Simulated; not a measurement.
Runs of the program on Al3Cu2. Symmetry: P-3m1, No. 164, trigonal system. Conventional cell: a = 4.092 Å, b = 4.092 Å, c = 4.993 Å, α = 90.00°, β = 90.00°, γ = 120.00°. Cu (site symmetry 3m) has 8 Al at 2.44 to 2.55 Å as nearest neighbours. Al (site symmetry 3m) is surrounded by 5 Cu at 2.44 to 2.55 Å and 3 Al at 2.80 Å. Al (site symmetry -3m) has 6 Cu at 2.49 Å as nearest neighbours. The cell comes from a database or a generator and needn't be the stable form of this composition.

```csv
level,cutoff (eV),gap on the mesh (eV),pressure (GPa),relaxed volume (Å³/atom),largest force (eV/Å)
LDA,420,none,0.0,14.05,0.01
revPBE,420,none,0.0,15.27,-
BLYP,420,none,0.0,(a),-
RPBE,420,none,0.0,15.37,0.01
PBEsol,420,none,0.0,(b),-
r2SCAN,500,none,0.0,14.54,-
```

Alike in all rows: task relaxation of cell and atoms; potentials or basis built-in PAW; no spin polarisation; cell relaxed; k mesh 8 × 8 × 6; smearing fermi-dirac 0.05 eV.

Problem. Estimate the missing entries.

Solution. (a) 15.66; (b) 14.50.

Caveats: the plane-wave basis is chosen anew once the cell has moved, so the energies of steps on either side of that aren't comparable; the PAW data sets come from PBE, with cores solved anew for the run's functional, which leaves a small shift of forces and pressure.

A gap of «none» marks a metal or a gap under the smearing width.

Runs at the PBE level aren't shown here.

Wall-clock times with 5 atoms in the input: LDA cell relaxation, 19 s; PBEsol cell relaxation, 21 s; RPBE cell relaxation, 25 s; revPBE cell relaxation, 26 s; BLYP cell relaxation, 39 s; r2SCAN cell relaxation, 41 s. They ran on 2 threads of Arm Neoverse V1. This isn't a like-for-like benchmark. The hosts were shared, so the times are rough. The program was a development build.
